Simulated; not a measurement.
# MgO2 (Pa-3): a series of runs

One crystal, MgO2, is run at these levels: PBE, PBEsol; tasks: single point.

All numbers are computed with an electronic-structure code; they aren't measurements. Logs are shortened: lines on timing, memory, paths and dates and some standing lists are left out, and cuts for length are marked.

## (1) Starting point

It takes space group Pa-3 (No. 205, cubic). Conventional cell: a = 4.829 Å, b = 4.829 Å, c = 4.829 Å, α = 90.00°, β = 90.00°, γ = 90.00°. Mg (site symmetry -3) has 6 O at 2.07 Å as nearest neighbours. Around O (site symmetry 3) lie 1 O at 1.50 Å.

The cell is a database's computed one.

## (2) Single point, PBE

The input, input.yaml:

```yaml
crystal:
  lattice:
    - [4.82861247, 0.0, 0.0]
    - [0.0, 4.82861247, 0.0]
    - [0.0, 0.0, 4.82861247]
  atoms:
    - { symbol: Mg, position: [0.0, 0.0, 0.0] }
    - { symbol: Mg, position: [0.5, 0.0, 0.5] }
    - { symbol: Mg, position: [0.5, 0.5, 0.0] }
    - { symbol: Mg, position: [0.0, 0.5, 0.5] }
    - { symbol: O, position: [0.58942444, 0.91057556, 0.08942444] }
    - { symbol: O, position: [0.91057556, 0.08942444, 0.58942444] }
    - { symbol: O, position: [0.08942444, 0.58942444, 0.91057556] }
    - { symbol: O, position: [0.41057556, 0.41057556, 0.41057556] }
    - { symbol: O, position: [0.58942444, 0.58942444, 0.58942444] }
    - { symbol: O, position: [0.91057556, 0.41057556, 0.08942444] }
    - { symbol: O, position: [0.08942444, 0.91057556, 0.41057556] }
    - { symbol: O, position: [0.41057556, 0.08942444, 0.91057556] }
kpoints:
  mp_grid: { grid: [6, 6, 6] }
scf:
  occupations: { method: fermi_dirac, width: 0.05 }
hamiltonian:
  xc: pbe
  pseudopotentials: { kind: all_electron, lapw: { basis_error: 0.001 } }
output:
  forces: true
  stress: true
  eigenvalues: true
  populations: true
```

Potentials or basis: all-electron LAPW, scalar-relativistic.

Run with:

```
dft run input.yaml --threads 8 --pin off --max-ram 24576MiB --backend cpu --events-out ev --progress --plain --runs-dir out
```

Log:

```text
Warning: RAYON_NUM_THREADS=8 ignored (pool sized by the plan → 8); use --threads N
Mg: projections on atomic orbitals take those of the free atom 1s2 2s2 2p6 3s2, of charge +0.00 (hamiltonian.pseudopotentials.projection_atoms)
O: projections on atomic orbitals take those of the free atom 1s2 2s2 2p4, of charge +0.00 (hamiltonian.pseudopotentials.projection_atoms)
LAPW: plane waves up to 12.520 Å⁻¹, error target 1.0e-3 eV per atom; small_component_spin mean_spin; O in spheres of 0.748 Å, 8 of its electrons in bands, Dirac shells []; Mg in spheres of 0.803 Å, 10 of its electrons in bands, Dirac shells [] (how accurate: hamiltonian.pseudopotentials.lapw.basis_error, Limitations)
Engine: dft, x86_64-unknown-linux-gnu
Pseudopotentials: kind: all_electron
Pseudopotential: Mg, LAPW, valence charge 10, lapw/all_electron/scalar/gaussian/Mg, Koelling and Harmon's equation, gaussian nucleus
Pseudopotential: O, LAPW, valence charge 8, lapw/all_electron/scalar/gaussian/O, Koelling and Harmon's equation, gaussian nucleus
Functional definition: PBE
  parameter kappa = 0.804
  parameter beta = 0.06672455060314922
  exchange = pbe_x(kappa = kappa, mu = beta*pi^2/3)
  correlation = pbe_c(beta = beta)
Crystal: 12 atoms, lattice volume = 112.582 Å³
Basis set: ecut = 597.17748465168 eV, 3743 PW (Γ), exchange–correlation at level 2
Bands: 64, of which v1, the nominal top of the filled ones, is band 52 counted from 1 (51 counted from 0)
Symmetry: 24 space group operations
Space group: Pa-3 (ITA 205), of the structure as read, at distance tolerance 4.8e-5 Å
k-points: 24 of 216
Non-local potential: Mg, projectors of the file, none
Non-local potential: O, projectors of the file, none
Initial density: superposition of atomic densities (chi_scale 0.1, normalization cell, long waves kept (reshape's long-wave potential 0.00 eV rms))
Initial wavefunctions: plane waves of lowest kinetic energy (no species holds an atomic orbital)
Functional: x = pbe(κ = 0.804, μ = 0.2195149727645171), c = pbe(β = 0.06672455060314922)
iter 1 solved again at ethr=1.06e-2 eV; its pass at ethr=1.00e-1 eV (dr2=1.10e1 eV) is discarded
SCF iter   1: F=—  HF=-38197.942331 eV  |F-HF|=—  |Δ(HF+E_count)|=         —  Δρ=1.15e-1  dr2=1.10e1  ethr=1.06e-2  ⟨swp⟩=2.0  Hψ=10527  notcnv=0
preconditioner: auto → Resta (q_TF=auto, 2.692 Å⁻¹)  ε∞=3.5  [insulator: Δε(μ)=4.712 eV  Ē_g=16.522 eV  σ=0.050 eV  W_gap=1.00  n_scr=32 (ndim 8)  ℏωp=26.2 eV  f_vac=0.000  D(μ)=0.00/eV (n_scr^D=0)  ε∞_Penn≈3.5]
SCF iter   2: F=—  HF=-38193.096016 eV  |F-HF|=—  |Δ(HF+E_count)|=    4.85e0  Δρ=4.54e-2  dr2=1.46e0  ethr=1.06e-2  ⟨swp⟩=3.0  Hψ=4920  notcnv=0
SCF iter   3: F=—  HF=-38192.853864 eV  |F-HF|=—  |Δ(HF+E_count)|=   2.42e-1  Δρ=2.03e-2  dr2=3.46e-1  ethr=1.40e-3  ⟨swp⟩=2.0  Hψ=4152  notcnv=0
iter 4 solved again at ethr=5.85e-6 eV; its pass at ethr=3.33e-4 eV (dr2=6.09e-3 eV) is discarded
SCF iter   4: F=—  HF=-38192.874659 eV  |F-HF|=—  |Δ(HF+E_count)|=         —  Δρ=3.20e-3  dr2=6.09e-3  ethr=5.85e-6  ⟨swp⟩=2.0  Hψ=7779  notcnv=0
the basis was enlarged: its passes take 558.0 KiB over the memory plan, 8 of 8 planned eigensolver slots
SCF iter   5: F=—  HF=-38192.884289 eV  |F-HF|=—  |Δ(HF+E_count)|=   9.63e-3  Δρ=6.17e-4  dr2=2.00e-4  ethr=5.85e-6  ⟨swp⟩=3.0  Hψ=4583  notcnv=0
SCF iter   6: F=—  HF=-38192.884774 eV  |F-HF|=—  |Δ(HF+E_count)|=   4.85e-4  Δρ=1.29e-4  dr2=1.46e-5  ethr=1.92e-7  ⟨swp⟩=3.0  Hψ=4504  notcnv=0
SCF iter   7: F=—  HF=-38192.884774 eV  |F-HF|=—  |Δ(HF+E_count)|=   3.76e-7  Δρ=5.46e-5  dr2=2.90e-6  ethr=1.40e-8  ⟨swp⟩=3.0  Hψ=4446  notcnv=0
SCF iter   8: F=—  HF=-38192.884780 eV  |F-HF|=—  |Δ(HF+E_count)|=   6.27e-6  Δρ=9.12e-6  dr2=1.07e-7  ethr=2.78e-9  ⟨swp⟩=3.0  Hψ=4506  notcnv=0
SCF iter   9: F=-38192.884780 eV  HF=-38192.884780 eV  |F-HF|=1.46e-10  |Δ(HF+E_count)|=   8.58e-8  Δρ=7.90e-7  dr2=6.71e-10  ethr=1.03e-10  ⟨swp⟩=3.0  Hψ=4406  notcnv=0
SCF 1 converged in 9 iterations: F = -38192.884780 eV  dr2 = 6.71e-10
SCF converged after 9 iterations
Free energy (F): -38192.884780 eV
Harris-Foulkes:  -38192.884780 eV  (|F-HF|=1.46e-10)
Internal energy: -38192.884780 eV  (E = F + TS)
E sigma→0 (E₀):  -38192.884780 eV
Fermi energy:    8.862793 eV
--- Per-component energies (eV) ---
  E_band       = -9304.086545
  E_kinetic    = 38206.356784
  E_xc         = -3658.314263
  E_electrostatic = -72740.927301  (all electrons and nuclei)
  E_smearing   = -0.000000  (= −TS)
  E_closure    = 0.000000  (closes the sum)
  E_atoms      = -38126.785746  (free atoms, spherical and without spin; not in F)
  Σ components = -38192.884780   (vs F -38192.884780, Δ=0.00e0)
  Basis errors (estimates in eV, not in F): energy 5.7e-4 per atom: plane waves 5.3e-4 (3.1e-4 summed), levels above the bands 2.6e-94, relativity 8.6e-8, radial functions 3.8e-5, core shells 5.6e-8; eigenvalues (radial functions only) 9.2e-6; not estimated: angular momenta, meshes, grids; target (lapw.basis_error) 1.0e-3; muffin-tin radii O 0.748 Å, Mg 0.803 Å
--- Forces (eV/Å), atoms counted from 1 ---
  atom   1  Mg     0.00000000     0.00000000     0.00000000
  atom   2  Mg     0.00000000     0.00000000    -0.00000000
  atom   3  Mg    -0.00000000     0.00000000     0.00000000
  atom   4  Mg    -0.00000000     0.00000000     0.00000000
  atom   5  O     -0.04866710     0.04866710    -0.04866710
  atom   6  O      0.04866710    -0.04866710    -0.04866710
  atom   7  O     -0.04866710    -0.04866710     0.04866710
  atom   8  O      0.04866710     0.04866710     0.04866710
  atom   9  O     -0.04866710    -0.04866710    -0.04866710
  atom  10  O      0.04866710     0.04866710    -0.04866710
  atom  11  O     -0.04866710     0.04866710     0.04866710
  atom  12  O      0.04866710    -0.04866710     0.04866710
  max |Σ_I F_I| component: 1.39e-17 eV/Å
--- Stress (GPa, compression-positive) ---
        5.603535       0.000000       0.000000
        0.000000       5.603535       0.000000
        0.000000       0.000000       5.603535
  P = ⅓ Tr σ = 5.6035 GPa (56.035 kbar)
--- Band table (eV; the first three rows and the last of 24) ---
  k-point 0: bands = ["-498.5640", "-498.5640", "-498.5640", "-498.5640", "-498.5639", "-498.5639", "-498.5639", "-498.5639", "-65.8007", "-65.7989", "-65.7989", "-65.7989", "-32.5769", "-32.5769", "-32.5769", "-32.5686", "-32.5642", "-32.5642", "-32.5642", "-32.5623", "-32.5623", "-32.5559", "-32.5559", "-32.5559", "-14.2083", "-13.4034", "-13.4034", "-13.4034", "-7.8324", "-7.8324", "-7.8324", "-7.4105", "1.0293", "1.3935", "1.3935", "1.3935", "1.7704", "1.7704", "1.7704", "2.6763", "2.6763", "3.6810", "3.6810", "3.6810", "4.9620", "4.9620", "4.9620", "6.4111", "6.4111", "6.4111", "6.8998", "6.8998", "11.4943", "11.5082", "11.5082", "11.5082", "13.4785", "17.9076", "17.9076", "17.9076", "18.7076", "18.7076", "18.7076", "19.5124"]
  k-point 1: bands = ["-498.5640", "-498.5640", "-498.5640", "-498.5640", "-498.5639", "-498.5639", "-498.5639", "-498.5639", "-65.8005", "-65.7990", "-65.7989", "-65.7989", "-32.5760", "-32.5760", "-32.5756", "-32.5685", "-32.5650", "-32.5644", "-32.5637", "-32.5630", "-32.5621", "-32.5574", "-32.5565", "-32.5565", "-14.1552", "-13.4577", "-13.3971", "-13.3971", "-7.8325", "-7.8310", "-7.8139", "-7.4495", "0.8920", "1.0329", "1.2533", "1.3321", "1.9193", "1.9259", "2.2170", "2.5372", "2.7566", "3.4915", "3.5339", "3.6830", "5.1145", "5.1877", "5.2191", "6.3873", "6.4022", "6.4877", "6.8099", "6.8922", "11.2618", "11.3971", "11.4667", "11.4722", "13.9066", "17.6401", "17.8537", "17.9531", "18.4928", "18.5913", "18.7775", "19.4798"]
  k-point 2: bands = ["-498.5640", "-498.5640", "-498.5640", "-498.5640", "-498.5639", "-498.5639", "-498.5639", "-498.5639", "-65.8002", "-65.7994", "-65.7989", "-65.7989", "-32.5737", "-32.5737", "-32.5721", "-32.5688", "-32.5673", "-32.5648", "-32.5645", "-32.5623", "-32.5614", "-32.5612", "-32.5580", "-32.5579", "-14.0093", "-13.6062", "-13.3845", "-13.3844", "-7.8315", "-7.8288", "-7.7568", "-7.5476", "0.6763", "0.7023", "1.1101", "1.2035", "2.1126", "2.2348", "2.3219", "2.7275", "2.9048", "3.2053", "3.2408", "3.6190", "5.5178", "5.6380", "5.6783", "6.3083", "6.3295", "6.5168", "6.6444", "6.8589", "10.9644", "11.1472", "11.3911", "11.4154", "14.7826", "16.7824", "17.6997", "17.8335", "18.4213", "18.8742", "19.0948", "19.3782"]
  k-point 23: bands = ["-498.5640", "-498.5640", "-498.5640", "-498.5640", "-498.5639", "-498.5639", "-498.5639", "-498.5639", "-65.7993", "-65.7993", "-65.7993", "-65.7993", "-32.5804", "-32.5804", "-32.5804", "-32.5804", "-32.5593", "-32.5593", "-32.5593", "-32.5593", "-32.5579", "-32.5579", "-32.5579", "-32.5579", "-13.5397", "-13.5397", "-13.5397", "-13.5397", "-7.8811", "-7.8811", "-7.8811", "-7.8811", "1.3956", "1.3956", "1.3956", "1.3956", "1.5211", "1.5211", "1.5211", "1.5211", "3.6114", "3.6114", "3.6114", "3.6114", "6.1737", "6.1737", "6.1737", "6.1737", "6.3447", "6.3447", "6.3447", "6.3447", "11.4375", "11.4375", "11.4375", "11.4375", "16.4475", "16.4475", "16.4475", "16.4475", "18.3217", "18.3217", "18.3217", "18.3217"]
--- Löwdin populations: 12 sites ---
  site symbol       q [e]
     0     Mg     10.4154
     1     Mg     10.4154
     2     Mg     10.4154
     3     Mg     10.4154
     4      O      8.7220
     5      O      8.7220
     6      O      8.7220
     7      O      8.7220
     8      O      8.7220
     9      O      8.7220
    10      O      8.7220
    11      O      8.7220
  spilling = 0.005021 (of n_electrons = 112.000000)
```

Wall time 15 s (8 threads of Intel Xeon Platinum 8488C (Sapphire Rapids), shared host); peak memory 1.4 GiB.

What came out:

```
Free energy            : -38192.8848 eV
Pressure               : 5.6 GPa
Largest force          : 0.084 eV/Å
Band gap on the k mesh : 3.98 eV, indirect (least direct gap 4.11 eV)
Loewdin charges        : Mg +1.58; O -0.72 e
```

Forces in eV/Å, atoms in the order of the input:
```
Mg   0.000  0.000  0.000
Mg   0.000  0.000  0.000
Mg   0.000  0.000  0.000
Mg   0.000  0.000  0.000
O   -0.049  0.049 -0.049
O    0.049 -0.049 -0.049
O   -0.049 -0.049  0.049
O    0.049  0.049  0.049
O   -0.049 -0.049 -0.049
O    0.049  0.049 -0.049
O   -0.049  0.049  0.049
O    0.049 -0.049  0.049
```

A k mesh can miss the band edges. PBE gaps usually lie below the measured ones, often by a third to a half.

## (3) Single point, PBE (atoms moved at random, drawn with an rms of 0.05 Å)

The input, input.yaml:

```yaml
crystal:
  lattice:
    - [4.82861247, 0.0, 0.0]
    - [0.0, 4.82861247, 0.0]
    - [0.0, 0.0, 4.82861247]
  atoms:
    - { symbol: Mg, position: [-0.004591, -0.009103, -0.008888] }
    - { symbol: Mg, position: [0.497578, -0.009452, 0.499214] }
    - { symbol: Mg, position: [0.497236, 0.492424, -0.003539] }
    - { symbol: Mg, position: [0.004673, 0.50354, 0.497384] }
    - { symbol: O, position: [0.593284, 0.902651, 0.081689] }
    - { symbol: O, position: [0.904363, 0.088466, 0.587186] }
    - { symbol: O, position: [0.091103, 0.58749, 0.915087] }
    - { symbol: O, position: [0.425352, 0.410948, 0.398452] }
    - { symbol: O, position: [0.586526, 0.594991, 0.597884] }
    - { symbol: O, position: [0.908324, 0.423565, 0.09816] }
    - { symbol: O, position: [0.091188, 0.902411, 0.418061] }
    - { symbol: O, position: [0.412827, 0.084586, 0.906598] }
kpoints:
  mp_grid: { grid: [6, 6, 6] }
scf:
  occupations: { method: fermi_dirac, width: 0.05 }
hamiltonian:
  xc: pbe
  pseudopotentials: { kind: all_electron, lapw: { basis_error: 0.001 } }
output:
  forces: true
  stress: true
  eigenvalues: true
  populations: true
```

Potentials or basis: all-electron LAPW, scalar-relativistic.

Run with:

```
dft run input.yaml --threads 8 --pin off --max-ram 24576MiB --backend cpu --events-out ev --progress --plain --runs-dir out
```

Wall time 2.4 min (8 threads of Intel Xeon Platinum 8488C (Sapphire Rapids), shared host); peak memory 3.2 GiB.

Results (log left out):

| Quantity | Value |
| --- | --- |
| Free energy | -38192.6987 eV |
| Pressure | 5.9 GPa |
| Largest force | 1.086 eV/Å |
| Band gap on the k mesh | 3.65 eV, indirect (least direct gap 3.76 eV) |
| Loewdin charges | Mg +1.58, +1.59; O -0.72, -0.73, -0.71 e |

Forces on the atoms (eV/Å):
```
Mg   0.223  0.451  0.435
Mg   0.116  0.428 -0.279
Mg   0.200  0.143 -0.018
Mg  -0.113 -0.417  0.327
O   -0.328  0.220  0.113
O    0.528 -0.119 -0.162
O    0.109  0.015 -0.364
O   -0.313  0.119  1.020
O    0.046 -0.781 -0.753
O    0.000 -0.792 -0.284
O   -0.346  0.739 -0.258
O   -0.121 -0.006  0.222
```

Stress tensor (GPa, compression positive):
```
 5.59  1.21 -0.25
 1.21  6.03 -1.74
-0.25 -1.74  6.12
```

Levels at points of the mesh, in eV from the valence-band top:
```
              k point  band 50  band 51  band 52  band 53  band 54  band 55
   (0.00, 0.00, 0.00)    -0.46    -0.04     0.00     4.19     4.29     4.55
  (0.00, 0.00, -0.50)    -0.66    -0.24    -0.05     3.70     4.07     4.11
  (0.00, -0.50, 0.00)    -0.62    -0.20    -0.09     3.79     3.85     4.31
 (0.00, -0.50, -0.50)    -0.53    -0.48    -0.37     3.88     3.94     4.20
  (-0.50, 0.00, 0.00)    -0.67    -0.18    -0.12     3.82     3.88     4.29
 (-0.50, 0.00, -0.50)    -0.52    -0.47    -0.42     3.86     3.93     4.19
 (-0.50, -0.50, 0.00)    -0.51    -0.50    -0.36     3.83     3.97     4.18
(-0.50, -0.50, -0.50)    -0.57    -0.53    -0.49     4.12     4.23     4.48
```

(Part 1 of 2 ends here.)
